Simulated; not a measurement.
Density of states of ThN

```cif
data_structure
_symmetry_space_group_name_H-M 'Fm-3m'
_symmetry_Int_Tables_number 225
_cell_length_a 5.1500
_cell_length_b 5.1500
_cell_length_c 5.1500
_cell_angle_alpha 90.000
_cell_angle_beta 90.000
_cell_angle_gamma 90.000
_cell_volume 136.59
loop_
_atom_site_label
_atom_site_type_symbol
_atom_site_symmetry_multiplicity
_atom_site_Wyckoff_symbol
_atom_site_fract_x
_atom_site_fract_y
_atom_site_fract_z
_atom_site_occupancy
Th1 Th 4 b 0.50000 0.00000 0.00000 1
N1 N 4 a 0.00000 0.00000 0.00000 1
```

The runs use the primitive cell with vectors (0.000, 2.575, 2.575), (2.575, 0.000, 2.575), (2.575, 2.575, 0.000) Å, to which the k mesh refers.

The cell is COD entry 1538279, as deposited and not checked against the literature; nothing was relaxed.

No spin–orbit coupling, which matters for the heavy atoms here.

Theory: DFT, PBE, all-electron LAPW, scalar-relativistic.

Settings: a Γ-centred 10×10×10 k mesh, Fermi–Dirac smearing of 0.03 eV, basis error target 0.5 meV/atom, no spin polarisation.

States per eV and cell, averaged over 0.4 eV, from -5.8 to 0.8 eV, with energies (bin centres) from the Fermi level; empty bins are left out. The partial columns, the largest 5 alone, are projections on Löwdin-orthogonalised atomic shells (those that the program's projection atoms carry: the occupied ones and, for some elements, an empty d or f shell; other empty shells have no column), summed over atoms of an element. Weights on diffuse s and p shells depend on that basis and aren't pure angular character.

| E (eV) | total | N 2p | Th 6d | Th 5f | Th 6p | Th 7s |
| --- | --- | --- | --- | --- | --- | --- |
| -5.7 | 0.01 | 0.01 | 0.01 | 0.00 | 0.00 | 0.00 |
| -5.3 | 0.30 | 0.14 | 0.11 | 0.00 | 0.00 | 0.03 |
| -4.9 | 0.94 | 0.48 | 0.28 | 0.03 | 0.02 | 0.10 |
| -4.5 | 1.42 | 0.78 | 0.35 | 0.07 | 0.03 | 0.13 |
| -4.1 | 1.99 | 1.21 | 0.53 | 0.10 | 0.04 | 0.09 |
| -3.7 | 2.10 | 1.32 | 0.54 | 0.11 | 0.06 | 0.04 |
| -3.3 | 2.02 | 1.29 | 0.44 | 0.14 | 0.08 | 0.03 |
| -2.9 | 2.59 | 1.67 | 0.49 | 0.24 | 0.14 | 0.02 |
| -2.5 | 2.16 | 1.34 | 0.48 | 0.14 | 0.17 | 0.01 |
| -2.1 | 1.01 | 0.65 | 0.20 | 0.04 | 0.10 | 0.01 |
| -1.7 | 0.60 | 0.33 | 0.18 | 0.04 | 0.05 | 0.00 |
| -1.3 | 0.46 | 0.16 | 0.22 | 0.05 | 0.02 | 0.00 |
| -0.9 | 0.53 | 0.07 | 0.34 | 0.11 | 0.00 | 0.00 |
| -0.5 | 0.67 | 0.06 | 0.41 | 0.18 | 0.00 | 0.00 |
| -0.1 | 1.04 | 0.08 | 0.57 | 0.37 | 0.01 | 0.01 |
| 0.3 | 0.98 | 0.07 | 0.47 | 0.40 | 0.01 | 0.01 |
| 0.7 | 0.72 | 0.05 | 0.30 | 0.35 | 0.01 | 0.00 |

Task: Which of the resolved shells contributes most within 0.3 eV of the Fermi level?

Result: Th 6d, with 53 % of all states there; Th 5f follows with 37 %.

Timing: the run behind this (2 atoms in its input) took 25 s (wall time) on one thread (processor not recorded). The program was a development build.
